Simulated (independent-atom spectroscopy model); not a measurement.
# K₂Al₂Sb₂O₇: microprobe k-ratios

Material: K₂Al₂Sb₂O₇, density 3.664 g/cm³ (from a cell in the Crystallography Open Database). k-ratios are calculated against notional pure-element standards by Monte Carlo with 8000 tracks; absorption is included, secondary fluorescence is not, and H to Be give no line. Absorption of lines under 1 keV comes from tables that are poor there, so their k-ratios are uncertain by tens of per cent; lines near an edge of the matrix are ill-defined too.

Beam 10 keV at normal incidence, take-off angle 40°.

```csv
line,mass share (%),k-ratio,k / mass fraction,escaping fraction,mean depth (nm)
K Kα,16.0,0.167,1.04,0.96,200
Al Kα,11.1,0.0937,0.85,0.73,240
Sb Lα,49.9,0.411,0.82,0.97,190
O Kα,23.0,0.168,0.73,0.49,260
```

Run: 0.34 s of CPU time on 1 thread of Intel(R) Xeon(R) Processor @ 2.60GHz (shared host), peak memory 0.87 GiB. The time includes the standards where they had not yet been cached.
